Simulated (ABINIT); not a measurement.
Runs of ABINIT 10.8.3 (patched build) on HgS. The structure is cubic, space group F-43m (No. 216). Conventional cell: a = 5.852 Å, b = 5.852 Å, c = 5.852 Å, α = 90.00°, β = 90.00°, γ = 90.00°. Around Hg (site symmetry -43m) lie 4 S at 2.53 Å. S (site symmetry -43m) has 4 Hg at 2.53 Å as nearest neighbours. Measurements of this composition are mostly on another form, of space group No. 152.

```csv
level,potentials or basis,cutoff (eV),fine-grid cutoff,gap on the mesh (eV),pressure (GPa)
SOGGA,JTH PAW PBE v2.0,544,1088.46 eV,none,(a)
LDA-Teter,PseudoDojo NC SR LDA v0.4.1 standard,816,-,none,-1.4
revPBE,PseudoDojo NC SR PBE v0.4.1 standard,898,-,none,5.7
LDA-PZ,PseudoDojo NC SR LDA v0.4.1 standard,816,-,none,-1.5
BLYP,PseudoDojo NC SR PBE v0.4.1 standard,898,-,none,(b)
```

Alike in all rows: task band structure; no spin polarisation; cell as given; k mesh 8 × 8 × 8; smearing fermi-dirac 0.05 eV.

Question: Fill in the values left out.

Answer: (a) 0.1; (b) 8.5.

Caveats: spin-orbit coupling is left out, which moves the levels of the heavy elements; the potentials were made for another functional, which shifts forces and pressure (some runs); the PAW data sets were made with another functional, which shifts forces and pressure a little (some runs).

A k mesh can miss the band edges, and the runs leave out spin-orbit coupling on Hg.

A gap of «none» marks a metal or a gap under the smearing width.

The runs don't all hold the same shells in valence.

Runs at the PBE level aren't shown here.

Wall-clock times with 2 atoms in the input: SOGGA band structure, 1.8 min; LDA-PZ band structure, 2.8 min; LDA-Teter band structure, 3.5 min; BLYP band structure, 3.6 min; revPBE band structure, 4.6 min. They ran on one thread of Arm Neoverse V1. Launch command: `abinit run.abi > log 2>&1`. The times give a sense of scale, and aren't a controlled comparison. The hosts were shared, so the times are rough.
